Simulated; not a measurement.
# PbI2 (P-3m1): relaxation of the ions from a Python script

Where do the atoms of PbI2 (P-3m1) settle in the given cell? Wanted for PbI2 (P-3m1): a relaxation of the ions.

Program: an electronic-structure code, driven from Python. Level of theory: DFT r2SCAN, plane waves, PAW. These are calculated values, not measurements.

**1. The structure**

It takes space group P-3m1 (No. 164, trigonal). The conventional cell has a = 4.555 Å, b = 4.555 Å, c = 6.977 Å, α = 90.00°, β = 90.00°, γ = 120.00°. Pb (site symmetry -3m) has 6 I at 3.21 Å as nearest neighbours. I (site symmetry 3m) is surrounded by 3 Pb at 3.21 Å.

The script holds or builds the structure itself.

**2. Script**

File relax_pbi2.py:

```python
# -*- coding: utf-8 -*-
"""Ionic relaxation of PbI2."""

import warnings

import dft as az
from ase import Atoms
from ase.neighborlist import neighbor_list
import matplotlib.pyplot as plt
import numpy as np


def main():
    warnings.simplefilter("ignore", az.DeckWarning)

    system = (
        az.Lattice.from_parameters(4.555, 4.555, 6.977, alpha=90, beta=90, gamma=120)
        .space_group(164)
        .atom("Pb", [0.0, 0.0, 0.0])
        .atom("I", [1 / 3, 2 / 3, 0.265])
    )

    model = (
        system.calculation()
        .functional("r2scan")
        .kpoints(spacing=0.44)
        .occupations("cold", width=0.02)
        .relax(force_tolerance=0.01)
    )
    steps = []


    def collect(event):
        if event["event"] == "relax_step":
            steps.append(event["data"])


    result = model.session().plan().execute(on_event=collect)
    report = result.report
    print("step   energy (eV)     max comp. (eV/A)  SCF")
    for s in steps:
        print(f"{s['step']:4d} {s['lagrangian_ev']:15.5f} {s['allowed_force_max_ev_ang']:12.4f} {s['n_scf']:5d}")

    first, last = steps[0], steps[-1]
    symbols = [site.symbol for site in result.lattice.sites]
    print(f"energy gained {first['lagrangian_ev'] - last['lagrangian_ev']:.4f} eV in {len(steps) - 1} steps")

    moved = np.linalg.norm(np.array(last["positions_ang"]) - np.array(first["positions_ang"]), axis=1)
    print("displacement by atom (A):", " ".join(f"{s}:{d:.3f}" for s, d in zip(symbols, moved)))

    fig, (top, bottom) = plt.subplots(2, 1, sharex=True, figsize=(4.5, 4))
    top.plot([s["lagrangian_ev"] - last["lagrangian_ev"] for s in steps], "o-")
    top.set_ylabel("E - E(final) (eV)")
    bottom.semilogy([max(s["allowed_force_max_ev_ang"], 1e-6) for s in steps], "s-")
    bottom.set(xlabel="step", ylabel="largest force (eV/A)")
    fig.tight_layout()
    fig.savefig("relax.png", dpi=100)

    print("relaxed fractional positions")
    for site in result.lattice.sites:
        print(f"  {site.symbol:2s}", " ".join(f"{v % 1:8.5f}" for v in np.round(site.position_frac, 5)))

    final = Atoms(symbols, positions=last["positions_ang"], cell=result.lattice.cell_ang, pbc=True)
    i, j, d = neighbor_list("ijd", final, 4.5)
    print("neighbours within 1.1 times the shortest distance of each atom (A)")
    for atom in range(len(final)):
        near = [m for m in np.argsort(d) if i[m] == atom]
        shell = [m for m in near if d[m] < 1.1 * d[near[0]]]
        print(f"{symbols[atom]}{atom} ({len(shell)}):", ", ".join(f"{symbols[j[m]]} {d[m]:.3f}" for m in shell))

    n_atoms = len(report["lattice"]["sites"])
    print("F =", round(report["free_energy_ev"], 4), "eV for", n_atoms, "atoms")
    print("E(sigma -> 0) =", round(report["energy_sigma0_ev"], 4), "eV, TS =", round(report["entropy_ts_ev"], 5), "eV")
    print("closed by", report["closed_by"], "after", report["n_iterations"], "iterations")


if __name__ == "__main__":
    main()
```

**3. Launch**

Launch:

```console
$ python relax_pbi2.py
```

Output:

```text
step   energy (eV)     max comp. (eV/A)  SCF
   1    -26979.17076       0.1269     6
   2    -26979.17331       0.0665     5
   3    -26979.17429       0.0040     5
   4    -26979.17429       0.0040     2
energy gained 0.0035 eV in 3 steps
displacement by atom (A): Pb:0.000 I:0.029 I:0.029
relaxed fractional positions
  Pb  0.00000  0.00000  0.00000
  I   0.33333  0.66667  0.26912
  I   0.66667  0.33333  0.73088
neighbours within 1.1 times the shortest distance of each atom (A)
Pb0 (6): I 3.231, I 3.231, I 3.231, I 3.231, I 3.231, I 3.231
I1 (3): Pb 3.231, Pb 3.231, Pb 3.231
I2 (3): Pb 3.231, Pb 3.231, Pb 3.231
F = -26979.1743 eV for 3 atoms
E(sigma -> 0) = -26979.1743 eV, TS = 0.0 eV
closed by deck_thresholds after 2 iterations
```

Wall time 16 s (1 thread of Arm Neoverse V2, shared host); peak memory 0.8 GiB.

Lines on the test bed's own set-up are left out of the output.

A comment line of the script is reworded here; the code is as run.

**4. What the engine kept of the run**

The report of the run holds:

```tsv
item	value
SCF cycles in all	20
k-points solved	9
plane waves	3199
bands	29
valence electrons	48
free energy (eV)	-26979.17429
Fermi level (eV)	6.227
lowest empty less highest filled level on the mesh, by band count (eV)	2.784
```

**5. Path of the relaxation**

Step by step:

```
step  energy from step 1 (eV/cell)  largest force component (eV/Å)
   1                        0.0000                          0.1269
   2                       -0.0026                          0.0665
   3                       -0.0035                          0.0040
   4                       -0.0035                          0.0040
```

Step 1 is the start.

**6. Summary of results**

```
                    quantity                                value
                 free energy  -26979.1743 eV (-8993.0581 eV/atom)
     moves of the relaxation                                    2
               energy gained                         1.2 meV/atom
last largest force component                          0.0040 eV/Å
```

After 2 moves the largest shift is 0.029 Å. Reading the output:
- Energies along a relaxation are free energies. A last row that repeats the one before re-solves the same geometry more tightly.
- The structure is layered, and without a dispersion term the spacing of the layers is poorly determined.
- Spin-orbit coupling, which matters for elements this heavy, is left out.
